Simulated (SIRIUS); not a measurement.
Crystal: Ti3AlC.

```
Ti Al C
1.0
     4.16994    0.00000    0.00000
     0.00000    4.16994    0.00000
     0.00000    0.00000    4.16994
Ti Al C
3 1 1
Direct
  0.00000 0.50000 0.50000
  0.50000 0.00000 0.50000
  0.50000 0.50000 0.00000
  0.00000 0.00000 0.00000
  0.50000 0.50000 0.50000
```

The cell comes from a database or a generator and needn't be the stable form of this composition.

Program: SIRIUS 7.10.0. Alike in all runs: task single point; potentials or basis PseudoDojo 0.4.1 PBE standard (scalar relativistic); no spin polarisation; cell as given; k mesh 5 × 5 × 5; cutoff (eV) 1152; smearing fermi-dirac 0.05 eV.

Task: Order these runs on this cell by their pressure, lowest first.
A. level AM05; libxc names ["XC_GGA_X_AM05", "XC_GGA_C_AM05"]
B. level BPBE; libxc names ["XC_GGA_X_B88", "XC_GGA_C_PBE"]
C. level revPBE; libxc names ["XC_GGA_X_PBE_R", "XC_GGA_C_PBE"]
D. level LDA; libxc names ["XC_LDA_X", "XC_LDA_C_PW"]
E. level BLYP; libxc names ["XC_GGA_X_B88", "XC_GGA_C_LYP"]

Result: D (-6.0 GPa), A (-3.5 GPa), B (1.1 GPa), C (2.8 GPa), E (6.1 GPa).

Caveats: the potentials were made for another functional, which shifts forces and pressure.

Runs at the PBE level aren't shown here.

Wall times with 5 atoms in the input: revPBE single point, 63 s; BLYP single point, 66 s; AM05 single point, 69 s; LDA single point, 70 s; BPBE single point, 76 s. They ran on one thread of Arm Neoverse V2. The times give a sense of scale, and aren't a controlled comparison. The hosts were shared with other jobs.
